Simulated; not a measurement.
# LuBi2BrO4 (database structure): how the settings move a relaxation

How sensitive is a relaxation of LuBi2BrO4 (database structure) to its settings? A reference run comes first, then three runs with altered input.

Computed with an electronic-structure code (reference: DFT PBE, plane waves, PAW, scalar-relativistic, no spin polarisation, unless a step's input says otherwise).

1 further run of the same task is left out (it didn't finish).

### 1 Starting point

The structure is tetragonal, space group P4/mmm (No. 123). The conventional cell has a = 3.842 Å, b = 3.842 Å, c = 9.123 Å, α = 90.00°, β = 90.00°, γ = 90.00°. Lu (site symmetry 4/mmm) is surrounded by 8 O at 2.34 Å. Around Bi (site symmetry 4mm) lie 4 O at 2.23 Å. Around O (site symmetry 2mm) lie 2 Bi at 2.23 Å and 2 Lu at 2.34 Å. Br (site symmetry 4/mmm) is surrounded by 8 Bi at 3.43 Å.

As a file:

```
Lu Bi O Br
1.0
     3.84215    0.00000    0.00000
     0.00000    3.84215    0.00000
     0.00000    0.00000    9.12320
Lu Bi O Br
1 2 4 1
Direct
  0.00000 0.00000 0.00000
  0.50000 0.50000 0.72930
  0.50000 0.50000 0.27070
  0.50000 0.00000 0.85400
  0.00000 0.50000 0.85400
  0.50000 0.00000 0.14600
  0.00000 0.50000 0.14600
  0.00000 0.00000 0.50000
```

### 2 The reference run

The input, input.yaml:

```yaml
crystal:
  lattice:
    - [3.842147, 0.0, 0.0]
    - [0.0, 3.842147, 0.0]
    - [0.0, 0.0, 9.123198]
  atoms:
    - { symbol: Lu, position: [0.0, 0.0, 0.0] }
    - { symbol: Bi, position: [0.5, 0.5, 0.7293] }
    - { symbol: Bi, position: [0.5, 0.5, 0.2707] }
    - { symbol: O, position: [0.5, 0.0, 0.854] }
    - { symbol: O, position: [0.0, 0.5, 0.854] }
    - { symbol: O, position: [0.5, 0.0, 0.146] }
    - { symbol: O, position: [0.0, 0.5, 0.146] }
    - { symbol: Br, position: [0.0, 0.0, 0.5] }
  symmetry: { tolerance: 0.0003 }
kpoints:
  mp_grid: { grid: [5, 5, 2], shift: [0, 0, 0] }
magnetization:
  spin_polarized: false
scf:
  occupations: { method: fermi_dirac }
hamiltonian:
  pseudopotentials: { kind: paw }
  xc: pbe
basis:
  ecutwfc: 420
output:
  forces: true
  stress: true
  eigenvalues: true
relax:
  max_steps: 40
  cell: {}
```

Started as:

```console
$ dft run input.yaml --threads 1 --pin off --max-ram 2560MiB --backend cpu --events-out ev --progress --plain --runs-dir out
```

### 3 Changing settings: symmetry.detect false, preconditioner ldos, tolerance left out

Edit input.yaml of step 2 so:

```diff
@@ -14,3 +14,3 @@
     - { symbol: Br, position: [0.0, 0.0, 0.5] }
-  symmetry: { tolerance: 0.0003 }
+  symmetry: { detect: false }
 kpoints:
@@ -21,2 +21,3 @@
   occupations: { method: fermi_dirac }
+  mixing: { preconditioner: ldos }
 hamiltonian:
```

### 4 Changing settings: chi_scale 0.3

Edit input.yaml of step 2 so:

```diff
@@ -21,2 +21,3 @@
   occupations: { method: fermi_dirac }
+  initial_density: { chi_scale: 0.3 }
 hamiltonian:
```

### 5 Changing settings: chi_scale 0.1

Edit input.yaml of step 2 so:

```diff
@@ -21,2 +21,3 @@
   occupations: { method: fermi_dirac }
+  initial_density: { chi_scale: 0.1 }
 hamiltonian:
```

**Question.** What will these runs give? Wanted: for each run, ending; energy change; pressure; gap; force.

The runs gave:

| run | ending | energy change | pressure (GPa) | gap (eV) | force (eV/Å) | cycles | time |
| --- | --- | --- | --- | --- | --- | --- | --- |
| reference | converged | 0 | 0.0 | 1.48 | 0.00 | 66 | 76 s |
| 1: symmetry.detect false, preconditioner ldos, tolerance left out | converged | 0.0 meV/atom | 0.0 | 1.47 | 0.01 | 66 | 4.9 min |
| 2: chi_scale 0.3 | converged | 0.0 meV/atom | 0.0 | 1.48 | 0.00 | 74 | 94 s |
| 3: chi_scale 0.1 | converged | 0.0 meV/atom | 0.0 | 1.48 | 0.00 | 70 | 91 s |

**Reading.** Of the converged runs whose energies compare with the reference's, none moves it noticeably. The gap spans 1.47 to 1.48 eV over the reference and the converged variants. Of the variants the dearest is «symmetry.detect false, preconditioner ldos, tolerance left out» (4.9 min), the cheapest «chi_scale 0.1» (91 s), on a shared host. The gap of the reference lacks spin-orbit coupling, though the cell holds Lu and Bi.

The reference is no final answer either: spin-orbit coupling, which can shrink the gap with elements this heavy, is left out.

Cost: 4 of the runs behind this (inputs of 8 atoms) took 76 s to 4.9 min of wall time each, on one thread of Arm Neoverse V1. The machines were shared, and the program was a development build.
